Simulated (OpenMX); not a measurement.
# MnPd in OpenMX: the effect of starting spin order

The system is MnPd.

```
Pd Mn
1.0
     3.11013    0.00000    0.00000
     0.00000    3.11013    0.00000
     0.00000    0.00000    3.11013
Pd Mn
1 1
Cartesian
  1.5551 1.5551 1.5551
  0.0000 0.0000 0.0000
```

The cell comes from a database or a generator and needn't be the stable form of this composition.

Alike in all runs:

* Program: OpenMX 3.8.5
* Task: single point
* Functional: PBE
* Potentials or basis: OpenMX 2013 PBE set, Pd7.0-s3p2d2, Mn6.0-s3p2d2, grid cutoff 400 Ry
* k mesh: 7 × 7 × 7
* Occupations: fermi-dirac, width 0.05 eV

| starting spin order | spin | starting moments | energy over the lowest run (meV/atom) | pressure (GPa) | final net moment (μB) | final largest site moment (μB) |
| --- | --- | --- | --- | --- | --- | --- |
| fm | collinear spin, ferromagnetic start | [0.0, 4.0] μB | 0.0 | 4.4 | 4.53 | 4.31 |
| ferromagnetic start, larger moments | collinear spin, ferromagnetic start | [0.0, 5.5] μB | 0.0 | 4.4 | 4.53 | 4.31 |
| nm | collinear spin, zero start | [0.0, 0.0] μB | ? | ? | ? | ? |

Problem. What does the run with starting spin order nm give?

Solution. Energy over the lowest run 891.0 meV/atom; pressure -15.4 GPa; final net moment 0.00 μB; final largest site moment 0.00 μB.

Caveats: the basis of atomic orbitals isn't converged, which shifts pressures, moduli and gaps.

Cost: 3 timed runs behind this (PBE single point; inputs of 2 atoms) took 3.3 to 3.5 min of wall time each, on one thread of Intel Xeon 6975P-C (Granite Rapids). Launch command: `openmx MnPd.dat -nt 1 > MnPd.std`. The hosts were shared with other jobs, which can slow a run.
